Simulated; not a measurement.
## SCF questions for K2Sn2O3

The cell (7 atoms) is K2Sn2O3 as an experimental structure (space group R-3m). Source: COD entry 1527186; the sample's temperature and pressure aren't taken into account, and it need not be the stable phase.

```yaml
crystal:
  lattice:
    - [3.00050, 1.73234, 4.77567]
    - [-3.00050, 1.73234, 4.77567]
    - [0.00000, -3.46468, 4.77567]
  atoms:
    - { symbol: O, position: [0.00000, 0.00000, 0.50000] }
    - { symbol: O, position: [0.50000, 0.00000, 0.00000] }
    - { symbol: O, position: [0.00000, 0.50000, 0.00000] }
    - { symbol: Sn, position: [0.24013, 0.24013, 0.24013] }
    - { symbol: Sn, position: [0.75987, 0.75987, 0.75987] }
    - { symbol: K, position: [0.00000, 0.00000, 0.00000] }
    - { symbol: K, position: [0.50000, 0.50000, 0.50000] }
```

Atoms are numbered from 1 in the order listed.

These are results of DFT, r2SCAN, PAW, plane waves, scalar-relativistic, not measurements.

* Plane-wave cutoff: 500 eV
* k-point mesh: 4×4×4 (Γ-centred)
* Occupations: Fermi–Dirac smearing, 0.05 eV
* Spin: off

The starting density is a sum of atomic densities corrected by a trained network, so it is already close to self-consistency.

Gaps of semilocal functionals run low against measured ones.

Default run: converged in 7 iterations, with a gap of 1.36 eV on the k-mesh. The search for lower states is off, and runs that name a mixer don't switch to direct minimisation.

Task: Change to density-residual threshold 1e-4 eV. Does it converge, and to what?

Result: Converged in 6 iterations: the same free energy, the program's other tests kept it going past the loose threshold.

Task: Outcome with tetrahedron occupations (limit 80 iterations)?

Result: Converged in 7 iterations: free energy unchanged, zero-width estimate unchanged.

Task: Change to 0 bands beyond the filled ones (limit 80 iterations). Does it converge, and to what?

Result: Input refused. inconsistent input (scf.n_extra_bands, scf.occupations.method): n_bands = 32 leaves no empty band above the 32 bands per channel that the deck's 64 electrons occupy, and the occupations search for the Fermi level (a smearing at a finite width, or tetrahedra): [...]

Task: What happens with direct minimisation (limit 150 iterations)?

Result: Converged in 7 iterations: the same free energy.

Task: Outcome with Methfessel–Paxton smearing, width 0.15 eV (limit 80 iterations)?

Result: Converged in 7 iterations: free energy unchanged, zero-width estimate unchanged.

Time and hardware: 5 of the runs behind this (inputs of 7 atoms) needed 3 to 11 s of wall time each (median 3.9 s), on 2 threads of Intel Xeon 6975P-C (Granite Rapids). Launch command: `dft run input.yaml --threads 2 --pin off --max-ram 5120MiB --backend cpu --events-out ev --progress --plain --runs-dir out`. The hosts were shared, so the times are rough. The program was a development build.
